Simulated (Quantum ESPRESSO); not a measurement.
NbB2 under changes of volume

One of the cells (9.089 Å³/atom); the others are scaled copies at fixed shape and fractional positions:

```
CELL_PARAMETERS angstrom
3.08600 0.00000 0.00000
-1.54300 2.67255 0.00000
0.00000 0.00000 3.30600
ATOMIC_POSITIONS crystal
Nb 0.00000 0.00000 0.00000
B 0.66667 0.33333 0.50000
B 0.33333 0.66667 0.50000
```

* Program: Quantum ESPRESSO 7.5
* Functional: PBE
* Potentials or basis: PseudoDojo 0.4 FR PBE standard
* Cutoff: 1116 eV
* Density cutoff: 4463 eV
* k mesh: 8 × 8 × 7
* Occupations: fermi-dirac, width 0.05 eV
* Spin: spin-orbit coupling, no magnetisation

| volume (Å³/atom) | energy over the lowest point (meV/atom) | pressure (GPa) |
| --- | --- | --- |
| 8.543 | ? | ? |
| 8.725 | 34.30 | 20.5 |
| 8.907 | 15.26 | 13.2 |
| 9.089 | 4.07 | 6.6 |
| 9.271 | 0.00 | 0.6 |
| 9.452 | 2.39 | -4.8 |
| 9.634 | 10.64 | -9.7 |

**Question.** What does the run at 8.543 Å³/atom give?

**Answer.** Energy over the lowest point 62.02 meV/atom; pressure 28.5 GPa.

Worked out: A Birch-Murnaghan fit of order 3 (a polynomial in V^(-2/3)) to the other rows has its minimum at 9.29 Å³/atom with B0 = V·E''(V) = 288 GPa and B' = 3.9 at fixed shape and positions, which overstates the stiffness. It gives 62.00 meV/atom at 8.543 Å³/atom, against the run's 62.02, and -dE/dV = 28.5 GPa, against 28.5.

Energies are extrapolated to zero smearing.

Cost: 7 timed runs behind this (PBE single point with spin-orbit coupling; inputs of 3 atoms) took 84 s to 1.7 min of wall time each (median 95 s), on one thread of Arm Neoverse V1. Launch command: `OMP_NUM_THREADS=1 pw.x -in pw.in > pw.out`. The hosts were shared with other jobs, which can slow a run.
